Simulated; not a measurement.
# Relaxation: YOF

Input:

```yaml
crystal:
  lattice:
    - [3.838042, 0.0, 0.0]
    - [-1.919021, 3.323843, 0.0]
    - [-1.919021, 1.107948, 6.364731]
  atoms:
    - { symbol: "Y", position: [0.2412, 0.7588, 0.7236] }
    - { symbol: "Y", position: [0.7588, 0.2412, 0.2764] }
    - { symbol: F, position: [0.372, 0.628, 0.116] }
    - { symbol: F, position: [0.628, 0.372, 0.884] }
    - { symbol: O, position: [0.117, 0.883, 0.351] }
    - { symbol: O, position: [0.883, 0.117, 0.649] }
  symmetry: { tolerance: 0.0003 }
kpoints:
  mp_grid: { grid: [6, 6, 6], shift: [0, 0, 0] }
magnetization:
  spin_polarized: false
scf:
  occupations: { method: fermi_dirac }
  lower_state_search: "off"
hamiltonian:
  pseudopotentials: { kind: paw }
  xc: r2scan
basis:
  ecutwfc: 500
  fft_grid_basis: typed
relax:
  max_steps: 40
  cell: { p_target: 5.0 }
output:
  forces: true
  stress: true
  eigenvalues: true
  bader: true
  populations: true
  elf: true
  write_potential: true
  volumetric_format: npy
  dos:
    e_range: [-12, 8]
    de: 0.05
    projected: { site_lists: { F: [F], O: [O], "Y": ["Y"] } }
checkpoint:
  read: saved_state
```

Run with:

```bash
dft run input.yaml --threads 2 --pin off --max-ram 3584MiB --backend cpu --events-out ev --progress --plain --runs-dir out
```

Origin of the cell: a database entry, scaled a little.

The smearing width isn't typed, so it takes its default of 0.1 eV.

The saved state is a converged single point of the same cell.

Steps («new basis» is an SCF on plane waves selected anew at the same cell):

| step | ΔH (meV/atom) | max force component (eV/Å) | P (GPa) | volume (Å³) | SCF iterations | step was |
| --- | --- | --- | --- | --- | --- | --- |
| 1 | 0.0 | 0.998 | -4.24 | 81.20 | 5 | accepted |
| 2 | -4.0 | 1.462 | 11.12 | 73.57 | 8 | accepted |
| 3 | -42.7 | 0.208 | 4.85 | 76.33 | 8 | accepted |
| 4 | -43.6 | 0.052 | 4.90 | 76.24 | 6 | accepted |
| 5 | -43.7 | 0.016 | 5.07 | 76.16 | 4 | accepted |
| 6 | -43.7 | 0.007 | 5.00 | 76.18 | 5 | accepted |
| 7 | -43.0 | 0.007 | 5.05 | 76.18 | 7 | new basis |
| 8 | -43.0 | 0.000 | 5.00 | 76.21 | 5 | accepted |
| 9 | -43.0 | 0.000 | 5.00 | 76.21 | 4 | new basis |

The starting structure.

Space group R-3m (No. 166); the run's cell has a = 3.838 Å, b = 3.838 Å, c = 6.739 Å, α = 73.46°, β = 106.54°, γ = 120.00°. Shortest distances: O–Y 2.27 Å, F–Y 2.44 Å, F–F 2.66 Å, F–O 2.67 Å, O–O 2.92 Å.

The relaxed structure.

Space group R-3m (No. 166); the run's cell has a = 3.760 Å, b = 3.760 Å, c = 6.593 Å, α = 73.43°, β = 106.57°, γ = 120.00°. Shortest distances: O–Y 2.24 Å, F–Y 2.38 Å, F–F 2.55 Å, F–O 2.69 Å, O–O 2.76 Å, Y–Y 3.55 Å.

```yaml
crystal:
  lattice:
    - [3.75958, 0.00000, 0.00000]
    - [-1.87979, 3.25589, 0.00000]
    - [-1.87979, 1.08530, 6.22564]
  atoms:
    - { symbol: Y, position: [0.24191, 0.75809, 0.72574] }
    - { symbol: Y, position: [0.75809, 0.24191, 0.27426] }
    - { symbol: F, position: [0.36934, 0.63066, 0.10801] }
    - { symbol: F, position: [0.63066, 0.36934, 0.89199] }
    - { symbol: O, position: [0.12096, 0.87904, 0.36289] }
    - { symbol: O, position: [0.87904, 0.12096, 0.63711] }
```

```
Enthalpy lowered by     : 43.0 meV/atom
Volume change           : -6.14 %
Final pressure          : 5.00 GPa
Relaxation steps listed : 9
```

Caveats: the relaxation held the start's symmetry, so the end may be a saddle point.

It ran for 2.6 min on 2 threads of AMD EPYC 7571, on a shared host, peak memory 0.69 GiB, from a saved density.
